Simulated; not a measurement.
The system is NbRu.

```
Ru Nb
1.0
     3.00000    0.00000    0.00000
     0.00000    3.00000    0.00000
     0.00000    0.00000    3.38000
Ru Nb
1 1
Direct
  0.50000 0.50000 0.50000
  0.00000 0.00000 0.00000
```

Base run:

* Program: an electronic-structure code
* Functional: PBE
* Potentials or basis: all-electron LAPW, scalar-relativistic
* Cutoff: 256 eV (chosen from the basis error)
* Basis error allowed: 0.001 eV/atom
* k mesh: 9 × 9 × 8
* Occupations: fermi-dirac, width 0.05 eV
* Spin: no spin polarisation

Its results: pressure 12.9 GPa.

Problem. The run is repeated on the same cell with these changes: functional from PBE to PBEsol. What comes out?

Solution. Pressure 4.6 GPa.

PBEsol binds more tightly than PBE, so the same cell stands under less pressure.

Of two timed runs behind this (inputs of 2 atoms), the shorter took 66 s of wall time and the longer 84 s, on one thread of Intel Xeon at 2.5 GHz (Skylake/Cascade Lake). The hosts were shared with other jobs. The program was a development build.
